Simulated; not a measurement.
Below is a relaxed structure of ScAl. The cell was found from a structure generator's guess, not taken from experiment.

Level of theory: DFT PBE, scalar-relativistic, plane waves, PAW. Cutoff 420 eV, Γ-centred mesh, Gaussian smearing, no spin polarisation.

```cif
data_structure
_symmetry_space_group_name_H-M 'P 1'
_symmetry_Int_Tables_number 1
_cell_length_a 4.8012
_cell_length_b 4.8012
_cell_length_c 4.8012
_cell_angle_alpha 60.000
_cell_angle_beta 60.000
_cell_angle_gamma 60.000
_cell_volume 78.26
loop_
_atom_site_label
_atom_site_type_symbol
_atom_site_fract_x
_atom_site_fract_y
_atom_site_fract_z
_atom_site_occupancy
Sc1 Sc 0.50000 0.50000 0.50000 1
Sc2 Sc 0.75000 0.75000 0.75000 1
Al1 Al 0.25000 0.25000 0.25000 1
Al2 Al 0.00000 0.00000 0.00000 1
```

Energies over the elements count from the elements' standard structures at the same level, with no fitted energy shifts.

Q: Find its symmetry and describe it.

A: Fd-3m (No. 227), the NaTl (B32) type. Conventional cell: a = 6.790 Å. Sc is surrounded by 4 Al at 2.94 Å, 4 Sc at 2.94 Å and 6 Al at 3.39 Å; around Al lie 4 Al at 2.94 Å, 4 Sc at 2.94 Å and 6 Sc at 3.39 Å.

Q: What is its formation energy per atom?

A: −0.06 eV/atom.

Q: Is it a metal?

A: Yes, bands cross the Fermi level on the 12×12×12 mesh.

The last run used a 12×12×12 mesh for its 4-atom cell and Gaussian smearing of 0.10 eV. The cell is a metal run without spin; a magnetic state may lie lower. Symmetry constrained the relaxation, so the result can be a saddle point. Another cell of ScAl relaxed alike, in Pm-3m (a Materials Project cell), lies 0.39 eV/atom lower, so this cell isn't the stable form at this level.

Wall-clock times, where recorded: PBE single point (2 runs, 4 atoms), 1.2 to 3.6 s each; PBE cell relaxation (3 runs, 2 to 4 atoms), 6.4 to 13 s each. They ran on one thread of Arm Neoverse V2. Launch command: `dft run input.yaml --threads 1 --pin off --max-ram 2560MiB --backend cpu --events-out ev --progress --plain --runs-dir out`. The times give a sense of scale, and aren't a controlled comparison. The hosts were shared, and the program was a development build.
